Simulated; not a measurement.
Superlattices of relaxed bulk AlN (F-43m, not its usual structure, 10.43 Å³/atom, gap on the mesh 3.94 eV) and GaN in the same structure; m/n counts planes of the exchanged element, first for AlN. Cell and atoms are relaxed, and the formation energy counts from both relaxed end members.

Computed with an electronic-structure code, DFT r2SCAN, scalar-relativistic, plane waves, PAW.

Settings: cutoff 500 eV, Γ-centred mesh 12×12×2 on the computed 18-atom cell, Gaussian smearing of 0.02 eV; no spin polarisation.

Start (4/5 along [111]):

```yaml
crystal:
  lattice:
    - [3.14022, 0.00000, 0.00000]
    - [-1.57011, 2.71951, 0.00000]
    - [0.00000, 0.00000, 23.07583]
  atoms:
    - { symbol: Al, position: [0.00000, 0.00000, 0.00000] }
    - { symbol: N, position: [0.00000, 0.00000, 0.08333] }
    - { symbol: Al, position: [0.33333, 0.66667, 0.11111] }
    - { symbol: N, position: [0.33333, 0.66667, 0.19444] }
    - { symbol: Al, position: [0.66667, 0.33333, 0.22222] }
    - { symbol: N, position: [0.66667, 0.33333, 0.30556] }
    - { symbol: Al, position: [0.00000, 0.00000, 0.33333] }
    - { symbol: N, position: [0.00000, 0.00000, 0.41667] }
    - { symbol: Ga, position: [0.33333, 0.66667, 0.44444] }
    - { symbol: N, position: [0.33333, 0.66667, 0.52778] }
    - { symbol: Ga, position: [0.66667, 0.33333, 0.55556] }
    - { symbol: N, position: [0.66667, 0.33333, 0.63889] }
    - { symbol: Ga, position: [0.00000, 0.00000, 0.66667] }
    - { symbol: N, position: [0.00000, 0.00000, 0.75000] }
    - { symbol: Ga, position: [0.33333, 0.66667, 0.77778] }
    - { symbol: N, position: [0.33333, 0.66667, 0.86111] }
    - { symbol: Ga, position: [0.66667, 0.33333, 0.88889] }
    - { symbol: N, position: [0.66667, 0.33333, 0.97222] }
```

**Question.** Relax it.

**Answer.** The free energy falls by 7 meV/atom.

- formation energy (meV/atom): 6.4
- volume (Å³/atom): 10.96
- gap on the mesh (eV): 2.67

Relaxed structure:
```xyz
18
Lattice="3.1404 0.0000 0.0000 -1.5702 2.7197 0.0000 0.0000 0.0000 23.0885" Properties=species:S:1:pos:R:3 pbc="T T T"
Al    0.0000    0.0000    0.0862
N     0.0000    0.0000    1.9805
Al    0.0000    1.8131    2.5964
N     0.0000    1.8131    4.4899
Al    1.5702    0.9066    5.1059
N     1.5702    0.9066    6.9998
Al    3.1404    0.0000    7.6111
N    -1.5702    2.7197    9.4940
Ga    0.0000    1.8131   10.1706
N     0.0000    1.8131   12.1153
Ga    1.5702    0.9066   12.7797
N     1.5702    0.9066   14.7259
Ga    3.1404    0.0000   15.3907
N     0.0000    0.0000   17.3369
Ga    0.0000    1.8131   18.0016
N     0.0000    1.8131   19.9473
Ga    1.5702    0.9066   20.6170
N     1.5702    0.9066   22.5755
```

Time: 2.8 min on 2 threads of Intel(R) Xeon(R) Gold 6455B (Sapphire Rapids), with other jobs on the host, peak memory 1.2 GiB.